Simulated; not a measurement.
# A point defect in ZnS

Level of theory: DFT PBE, scalar-relativistic, plane waves, PAW. Settings: 420 eV cutoff, 2×2×2 k-mesh, shifted by half a step, Gaussian smearing of 0.01 eV, no spin polarisation.

Host crystal, relaxed:

```yaml
crystal:
  lattice:
    - [3.84407, 0.00000, 0.00000]
    - [-1.92203, 3.32906, 0.00000]
    - [0.00000, 0.00000, 6.30464]
  atoms:
    - { symbol: Zn, position: [0.33333, 0.66667, 0.00027] }
    - { symbol: Zn, position: [0.66667, 0.33333, 0.50027] }
    - { symbol: S, position: [0.33333, 0.66667, 0.37473] }
    - { symbol: S, position: [0.66667, 0.33333, 0.87473] }
```

Supercell of 48 atoms, rows in host cell vectors: 0 -2 -1; -2 0 -1; 2 2 -1. Atoms relax at the host's cell, keeping the symmetry that the supercell leaves at the site. The cell is small, so energies carry finite-size errors of tenths of an eV. The host's Kohn–Sham gap is 2.08 eV. Atoms are taken from and returned to the elements' standard states. Charged cells are corrected for image charges with the computed static dielectric tensor (mean 9.2) and aligned with the host's potential at far atoms (alignment terms reach 0.25 eV). No band-filling term is added, and the Fermi level counts from the host's valence band top.

The defect is an interstitial at (0.000, 0.000, 0.429) of the host cell.

```json
{"charge": "0", "E_f at the valence band top (eV)": "2.51", "over the neutral state (eV)": "0.00", "moment (μB)": "0.00", "largest move (Å)": "0.57", "atoms near the site": "3 Zn at 1.99 Å, 3 S at 2.67 Å"}
{"charge": "-2", "E_f at the valence band top (eV)": "3.81", "over the neutral state (eV)": "1.30", "moment (μB)": "0.00", "largest move (Å)": "1.21", "atoms near the site": "3 Zn at 1.95 Å"}
```

Among the charges computed the stable one is 0 at the valence band top, changing to -2 at 0.65 eV. Other sites of the defect weren't tried.

(1) Which element is it? Judge by the nearest distance in charge 0 and covalent radii.
A. Mg
B. I
C. Mo
D. Br
E. O

Results:

(1) E. The nearest neighbour is Zn at 1.99 Å, and the summed covalent radii with Zn are 2.42 Å for Br, 2.61 Å for I, 2.63 Å for Mg, 2.76 Å for Mo, 1.88 Å for O, so O fits best. Bonds can miss such sums by a tenth of an ångström or more.

Run times: 6 of the runs behind this (inputs of 2 to 49 atoms) took 10 s to 5.3 min of wall time each (median 40 s), on 1 to 10 threads of Arm Neoverse V1 or Intel Xeon Platinum 8259CL (Skylake/Cascade Lake), where recorded. For example: PBE single point (48 atoms), 40 s on 4 threads; PBE relaxation (2 runs, 49 atoms), 4.4 to 5.3 min each on 4 threads. Launch command of the longest: `dft run input.yaml --threads 4 --pin off --max-ram 6144MiB --backend cpu --events-out ev --progress --plain --runs-dir out`. The times give a sense of scale, and aren't a controlled comparison. Some machines were shared, and the program was a development build.
